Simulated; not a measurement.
**Nb2N (P-31m): electronic heat capacity and spin susceptibility from the density of states**

The calculation used DFT PBE, scalar-relativistic, plane waves, PAW.

Cutoff 420 eV; k points 12×12×8 on the computed 9-atom cell (Γ-centred); Gaussian smearing, width 0.10 eV; no spin polarisation.

Relaxed cell: P-31m, a = 5.316 Å, b = 5.316 Å, c = 4.988 Å, α = 90.00°, β = 90.00°, γ = 120.00°, 9 atoms in the primitive cell. Whether it is the stable form of this composition wasn't checked.

The density of states at the Fermi level is 3.613 states/eV in the cell of 9 atoms (3 formula units; both spins, tetrahedra on a 18×18×12 mesh).

Problem. What Sommerfeld coefficient and Pauli susceptibility does this give?

Solution. Per formula unit N(E_F) = 1.204 states/eV. γ = (π²/3) k_B² N(E_F) N_A = 2.357 mJ/(mol K²) per state/eV, so γ = 2.8 mJ/(mol K²), a mole of formula units. χ_P = μ_B² N(E_F) N_A = 3.23×10⁻⁵ emu/mol per state/eV gives 3.9×10⁻⁵ emu/mol. This is the bare band result: a measured γ of the same phase is as a rule larger by a factor 1 + λ from phonons and spin fluctuations, the spin part of χ is larger by the Stoner factor, and a measured χ also holds orbital and core terms. N(E_F) at one energy is sensitive to the mesh where the density of states has sharp peaks.

Spin polarisation was left out, and a magnetic state may lie lower.

Cost: 1 run of about 12 core-minutes, on Intel Xeon Processor @ 2.50GHz (Skylake/Cascade Lake) (shared hosts).